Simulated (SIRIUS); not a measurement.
# HfH2 under changes of volume

One of the cells (8.968 Å³/atom); the others are scaled copies at fixed shape and fractional positions:

```
Hf H
1.0
    -1.75052    1.75052    2.19494
     1.75052   -1.75052    2.19494
     1.75052    1.75052   -2.19494
Hf H
1 2
Direct
  0.00000 0.00000 0.00000
  0.25000 0.75000 0.50000
  0.75000 0.25000 0.50000
```

* Program: SIRIUS 7.12.0
* Functional: PBE
* Potentials or basis: PseudoDojo 0.4.1 PBE standard (scalar relativistic)
* Cutoff: 983 eV
* Density cutoff: 3932 eV
* k mesh: 11 × 11 × 11
* Occupations: fermi-dirac, width 0.05 eV
* Spin: no spin polarisation

```csv
volume (Å³/atom),energy over the lowest point (meV/atom),pressure (GPa)
8.265,12.79,9.5
8.440,4.45,5.7
8.616,0.00,2.4
8.968,?,?
9.144,6.47,-5.9
9.320,14.23,-8.2
```

What does the run at 8.968 Å³/atom give?

Energy over the lowest point 1.33 meV/atom; pressure -3.4 GPa.

Worked out: A Birch-Murnaghan fit of order 3 (a polynomial in V^(-2/3)) to the other rows has its minimum at 8.75 Å³/atom with B0 = V·E''(V) = 148 GPa and B' = 4.1 at fixed shape and positions, which overstates the stiffness. It gives 1.33 meV/atom at 8.968 Å³/atom, against the run's 1.33, and -dE/dV = -3.4 GPa, against -3.4.

Energies are extrapolated to zero smearing.

Time and hardware: 6 timed runs behind this (PBE single point; inputs of 3 atoms) took 28 to 38 s of wall time each (median 32 s), on one thread of Intel Xeon 6975P-C (Granite Rapids). The hosts were shared with other jobs, which can slow a run.
